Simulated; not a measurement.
Nb: the effect of functional

Crystal: Nb.

```
Nb
1.0
     0.00000    2.10080    2.10080
     2.10080    0.00000    2.10080
     2.10080    2.10080    0.00000
Nb
1
Cartesian
  0.0000 0.0000 0.0000
```

This isn't the form of Nb at room conditions, which is bcc.

The cell isn't the ideal one: volume scaled by 0.98.

Alike in all runs:

- Program: an electronic-structure code
- Task: single point
- Potentials or basis: all-electron LAPW, scalar-relativistic
- Cutoff: 203 eV (chosen from the basis error)
- Basis error allowed: 0.001 eV/atom
- k mesh: 11 × 11 × 11
- Occupations: fermi-dirac, width 0.05 eV
- Spin: no spin polarisation

Problem. One run gave: pressure -4.3 GPa. Which functional did it use?
A. r2SCAN
B. PBEsol
C. LDA

Solution. B.

```csv
functional,pressure (GPa)
LDA,-8.0
PBEsol,-4.3
r2SCAN,0.8
```

Runs at the PBE level aren't shown here.

Wall-clock times: LDA single point, 4 s; PBEsol single point, 4 s; r2SCAN single point, 5.3 s. They ran on one thread of Arm Neoverse V1. The times give a sense of scale, and aren't a controlled comparison. The hosts were shared, and the program was a development build.
